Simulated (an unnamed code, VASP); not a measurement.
## One calculation of Ti3Al, two programs

```
CELL_PARAMETERS angstrom
5.66066 0.00000 0.00000
-2.83033 4.90228 0.00000
0.00000 0.00000 4.58604
ATOMIC_POSITIONS crystal
Ti 0.83025 0.66050 0.25000
Ti 0.16975 0.83025 0.75000
Ti 0.66050 0.83025 0.75000
Ti 0.33950 0.16975 0.25000
Ti 0.83025 0.16975 0.25000
Ti 0.16975 0.33950 0.75000
Al 0.33333 0.66667 0.25000
Al 0.66667 0.33333 0.75000
```

The cell comes from a database or a generator and needn't be the stable form of this composition.

Alike in both runs: functional PBE; dispersion D3(BJ); k mesh 12 × 12 × 8; occupations gaussian, width 0.1 eV; no spin polarisation.

The unnamed code relaxed the structure, and its values are those at the end. VASP's run is a single point on that final structure, the one shown.

|  | VASP | unnamed code |
| --- | --- | --- |
| version | VASP 6.6.1 | unnamed code |
| potentials or method | VASP PAW PBE potentials, release 64 (Ti_sv, Al) | scalar-relativistic, plane waves, PAW |
| plane-wave cutoff (eV) | 520 | 420 |
| valence electrons in the cell | 78 | 78 |

```tsv
	VASP	unnamed code	unnamed code less VASP
gap on the k mesh at the Fermi level (eV)	none	none	-
pressure (GPa)	-0.1	0.0	+0.10
rms of the force components (eV/Å)	0.000	0.005	+0.0048
```

A gap of «none» marks a metal or a gap that the smearing closes. The unnamed code warned: «structure_snapped_to_symmetry».

Caveats: pairwise dispersion overbinds metals, which lowers pressure and volume.

How long it took:

|  | unnamed code | VASP |
| --- | --- | --- |
| wall time | 157 s | not given |
| run on | 1 thread | 1 core |
| processor | Arm Neoverse V2 | Intel Xeon Platinum 8259CL (Skylake/Cascade Lake) |
| launch command | `dft run input.yaml --threads 1 --pin off --max-ram 2560MiB --backend cpu --events-out ev --progress --plain --runs-dir out` | `mpirun -np 1 vasp_std > vasp.out` |

Each run was timed once on a host shared with other jobs, which can slow it. The unnamed code's time covers its whole relaxation, of 5 steps. The unnamed code was a development build. These times show the scale of the cost.
